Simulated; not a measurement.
Crystal: TiRh3.

```xyz
4
Lattice="3.8220 0.0000 0.0000 0.0000 3.8220 0.0000 0.0000 0.0000 3.8220" Properties=species:S:1:pos:R:3 pbc="T T T"
Rh    1.9110    1.9110    0.0000
Rh    1.9110    0.0000    1.9110
Rh    0.0000    1.9110    1.9110
Ti    0.0000    0.0000    0.0000
```

| Item | Value |
| --- | --- |
| Program | unnamed code |
| Task | relaxation of cell and atoms |
| Functional | BLYP |
| Potentials or basis | built-in PAW |
| Cutoff | 420 eV (not typed: the program's choice for these potentials) |
| k mesh | 7 × 7 × 7 |
| Occupations | fermi-dirac, width 0.05 eV |
| Spin | no spin polarisation |

At the start: volume 13.96 Å³/atom.

**Question.** How do energy, volume and symmetry change on relaxing?

**Answer.** It ends after 5 steps and the volume is 14.93 Å³/atom (+6.9 %); space group Pm-3m (No. 221, to 0.05 Å).

The path:
| step | energy change (eV) | largest force (eV/Å) | volume (Å³) |
| --- | --- | --- | --- |
| 1 | 0.0000 | 0.0000 | 55.83 |
| 2 | -0.0914 | 0.0000 | 62.66 |
| 3 | -0.1758 | 0.0000 | 60.06 |
| 4 | -0.1773 | 0.0000 | 59.71 |
| 5 | -0.1798 | 0.0000 | 59.71 |

Final structure:
```xyz
4
Lattice="3.9085 0.0000 0.0000 0.0000 3.9085 0.0000 0.0000 0.0000 3.9085" Properties=species:S:1:pos:R:3 pbc="T T T"
Rh    1.9542    1.9542    0.0000
Rh    1.9542    0.0000    1.9542
Rh    0.0000    1.9542    1.9542
Ti    0.0000    0.0000    0.0000
```

Caveat: the plane-wave basis is chosen anew once the cell has moved, so the energies of steps on either side of that aren't comparable; the PAW data sets come from PBE, with cores solved anew for the run's functional, which leaves a small shift of forces and pressure.

The BLYP cell relaxation behind this (4 atoms in its input) took 7.6 s of wall time on 2 threads of Arm Neoverse V1, with a peak memory of 0.37 GiB. Command: `dft run input.yaml --threads 2 --pin off --max-ram 5632MiB --backend cpu --events-out ev --progress --plain --runs-dir out`. The host was shared with other jobs. The program was a development build.
